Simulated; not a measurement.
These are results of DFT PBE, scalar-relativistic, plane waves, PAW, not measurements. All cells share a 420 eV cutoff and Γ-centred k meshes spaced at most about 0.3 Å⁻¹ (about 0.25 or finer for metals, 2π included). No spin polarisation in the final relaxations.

These are static total energies at zero pressure. Lower structures may exist.

**Question.** Which of these relaxed structures of Ta2C is the lowest in energy?
1.

```
Ta C
1.0
     3.12188    0.00000    0.00000
    -1.56094    2.70363    0.00000
     0.00000    0.00000    4.96195
Ta C
2 1
Direct
  0.33333 0.66667 0.25273
  0.66667 0.33333 0.74727
  0.00000 0.00000 0.00000
```

2.

```
Ta C
1.0
     3.07412    0.00000    0.00000
     0.00000    3.07412    0.00000
     0.00000    0.00000    4.48348
Ta C
2 1
Cartesian
  1.5371 1.5371 2.2417
  0.0000 0.0000 0.0000
  1.5371 1.5371 0.0000
```

**Answer.** 1. It has the anti-cadmium iodide type, space group P-3m1 (No. 164); the next, 2, with space group P4/mmm (No. 123), lies 256 meV/atom higher. Counting C atoms around Ta (those within 1.25 times the shortest such distance or 1.15 times the sum of covalent radii; a slash parts the counts of unlike sites), the lowest has Ta 3 and the next has Ta 2/4.

Spin–orbit coupling, which can matter for Ta, is left out. The P-3m1 cell at 14.0 Å³/atom was relaxed from a measured cell (COD). With atoms moved at random, P-3m1 came back. Other cells relaxed within their symmetry can be saddle points. Some structure types and database cells were kept out of the candidates from the start, so a known form may be missing.

Timing: of two of the runs behind this (PBE cell relaxation; inputs of 3 atoms), the shorter took 38 s of wall time and the longer 57 s, on one thread of Intel Xeon Platinum 8488C (Sapphire Rapids). Launch command: `dft run input.yaml --threads 1 --pin off --max-ram 2560MiB --backend cpu --events-out ev --progress --plain --runs-dir out`. The hosts were shared, and the program was a development build.
